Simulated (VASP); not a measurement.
ScSi2:

```
CELL_PARAMETERS angstrom
3.64087 -0.00989 -0.01670
-1.82900 3.24324 0.04515
-0.01766 0.04493 3.80849
ATOMIC_POSITIONS crystal
Sc 0.00000 0.00000 0.00000
Si 0.66667 0.33333 0.50000
Si 0.33333 0.66667 0.50000
```

The cell isn't the ideal one: cell strained at random at fixed volume.

```yaml
Program: VASP 6.6.1
Task: relaxation of the atoms
Functional: LDA
Potentials_or_basis: VASP PAW LDA potentials, release 54 (Sc_sv, Si)
Cutoff: 520 eV
k_mesh: 8 × 8 × 7
Occupations: gaussian, width 0.1 eV
Spin: no spin polarisation
```

At the start: pressure 16.4 GPa; volume 14.97 Å³/atom.

Where does the relaxation end?

Over 28 steps the energy falls by 29.1 meV/atom; space group P-1 (No. 2, to 0.05 Å).

Step by step:
```
step  energy change (eV)  largest force (eV/Å)  pressure (GPa)
   1              0.0000                0.6253           16.43
   2              0.0033                0.7661           16.39
   3             -0.0089                0.0143           16.35
   4             -0.0089                0.0194           16.35
   5             -0.0089                0.0186           16.35
   6             -0.0089                0.0113           16.35
   7             -0.0089                0.0125           16.35
   8             -0.0089                0.0172           16.35
   9             -0.0090                0.0267           16.35
  10             -0.0094                0.0459           16.35
  11             -0.0106                0.0838           16.33
  12             -0.0151                0.1560           16.29
  13             -0.0313                0.2737           16.15
  14             -0.0732                0.3336           15.60
  15              0.0321                1.0037           14.09
  16             -0.0813                0.3223           15.38
  17             -0.0839                0.3309           15.06
  18             -0.0842                0.3227           15.16
  19             -0.0842                0.3258           15.12
  20             -0.0854                0.2553           15.10
  21             -0.0873                0.0446           15.08
  22             -0.0874                0.0089           15.08
  23             -0.0874                0.0104           15.08
  24             -0.0874                0.0071           15.08
  25             -0.0874                0.0032           15.08
  26             -0.0874                0.0029           15.08
  27             -0.0874                0.0022           15.08
  28             -0.0874                0.0010           15.09
```

Final structure:
```
Sc Si
1.0
     3.64087   -0.00989   -0.01670
    -1.82900    3.24324    0.04515
    -0.01766    0.04493    3.80849
Sc Si
1 2
Direct
  0.00000 0.00000 0.00000
  0.66447 0.33056 0.43062
  0.33553 0.66944 0.56938
```

Time and hardware: the LDA relaxation behind this (3 atoms in its input) took 9.3 min on one MPI rank of Intel Xeon Platinum 8559C (Emerald Rapids). Launch command: `mpirun -np 1 vasp_std > vasp.out`. The host was shared, so the time is rough.
